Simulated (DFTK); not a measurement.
Runs of DFTK 0.8.2 on AgCl (Chlorargyrite). Symmetry: Fm-3m, No. 225, cubic system. Conventional cell: a = 5.470 Å, b = 5.470 Å, c = 5.470 Å, α = 90.00°, β = 90.00°, γ = 90.00°. Ag (site symmetry m-3m) has 6 Cl at 2.74 Å as nearest neighbours. Cl (site symmetry m-3m) has 6 Ag at 2.74 Å as nearest neighbours. 

| task | level | potentials or basis | k mesh | cutoff (eV) | valence electrons | gap on the mesh (eV) | pressure (GPa) |
| --- | --- | --- | --- | --- | --- | --- | --- |
| band structure | PBE | SPMS 1.0 (PBE) | 8 × 8 × 8 | 816 | Ag 19, Cl 7 | 0.91 | - |
| single point | PBE | dojo.nc.sr.pbe.v0_4_1.standard.upf (PBE) | 8 × 8 × 8 | 1116 | Ag 19, Cl 7 | 0.91 | 3.8 |
| band structure | r2SCAN | in-house norm-conserving set (r2SCAN, scalar relativistic) | 5 × 5 × 5 | 1225 | Ag 19, Cl 7 | (a) | 2.3 |
| band structure | LDA | cp2k.nc.sr.lda.v0_1.largecore.gth (LDA, GTH, large core) | 8 × 8 × 8 | 952 | Ag 1, Cl 7 | 2.93 | - |

Alike in all rows: no spin polarisation; cell as given; smearing fermi-dirac 0.05 eV.

Problem. Fill in the values left out.

Solution. (a) 1.64.

Caveats: the program warned that the kinetic-energy density falls under its von Weizsäcker bound, which can give unphysical results (some runs); the mesh misses the band edges, which the band path finds closer together (some runs); the pressure on the cell as given is tens of GPa (some runs); this set keeps more shells in the core, which shifts pressures and gaps (some runs).

A k mesh can miss the band edges, and the runs leave out spin-orbit coupling on Ag.

Wall time of the runs with 2 atoms in the input: LDA band structure, 61 s; PBE band structure, 2.1 min; PBE single point, 2.3 min; r2SCAN band structure, 4.7 min. They ran on one thread of Intel Xeon Platinum 8488C (Sapphire Rapids). Launch command: `julia --threads=1 run.jl`. This isn't a like-for-like benchmark. The hosts were shared, so the times are rough.
